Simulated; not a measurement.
Input of a run:

input.yaml

```yaml
crystal:
  lattice:
    - [0.0, 2.788, 2.788]
    - [2.788, 0.0, 2.788]
    - [2.788, 2.788, 0.0]
  atoms:
    - { symbol: Lu, position: [0.015502, 9.7e-05, -0.013359] }
    - { symbol: Se, position: [0.49845, 0.507818, 0.501019] }
kpoints:
  mp_grid: { grid: [8, 8, 8] }
scf:
  occupations: { method: fermi_dirac, width: 0.05 }
hamiltonian:
  xc: pbe
  pseudopotentials: { kind: all_electron, lapw: { basis_error: 0.001 } }
output:
  forces: true
  stress: true
  eigenvalues: true
  populations: true
```

Potentials or basis: all-electron LAPW, scalar-relativistic.

Launch:

```console
$ dft run input.yaml --threads 1 --pin off --max-ram 3072MiB --backend cpu --events-out ev --progress --plain --runs-dir out
```

Task: Estimate the band gap on the k mesh.

Result: None (metal or under the smearing width).

Task: What does it give for the largest force?

Result: 0.497 eV/Å.

Task: Estimate the pressure.

Result: 3.3 GPa.

Stress tensor (GPa, compression positive):
```
 3.65  0.01  0.05
 0.01  3.10 -0.01
 0.05 -0.01  3.19
```

Spin-orbit coupling is left out, which matters for the levels of Lu.

Run time: the PBE single point behind this (2 atoms in its input) needed 81 s of wall time on one thread of Intel Xeon 6975P-C (Granite Rapids), with a peak memory of 0.89 GiB. The host was shared, and the program was a development build.
